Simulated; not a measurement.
Crystal: SrCo2P2.

```xyz
5
Lattice="-1.8970 1.8970 5.8050 1.8970 -1.8970 5.8050 1.8970 1.8970 -5.8050" Properties=species:S:1:pos:R:3 pbc="T T T"
Sr    0.0000    0.0000    0.0000
Co    1.8970    0.0000    2.9025
Co    0.0000    1.8970    2.9025
P     0.0000    0.0000    7.5175
P     0.0000    0.0000    4.0925
```

Base run:

- Program: an electronic-structure code
- Functional: PBE
- Potentials or basis: built-in PAW
- Cutoff: 420 eV (not typed: the program's choice for these potentials)
- k mesh: 10 × 10 × 10
- Occupations: fermi-dirac, width 0.05 eV
- Spin: no spin polarisation

Its results: band gap on the k mesh none (metal or under the smearing width); pressure -2.5 GPa; largest force 0.485 eV/Å.

Task: The run is repeated on the same cell with these changes: spin from no spin polarisation to collinear spin, ferrimagnetic start. What comes out?

Result: Band gap on the k mesh none (metal or under the smearing width); pressure -2.2 GPa; net moment 0.68 μB per cell; site moments Sr +0.00; Co +0.34; P -0.00 μB; largest force 0.614 eV/Å.

Caveats: the starting moments weren't kept (some runs).

Time and hardware: of two timed runs behind this (PBE single point; inputs of 5 atoms), the shorter took 8.9 s of wall time and the longer 67 s, on 2 threads of Arm Neoverse V2. The hosts were shared, so the times are rough. The program was a development build.
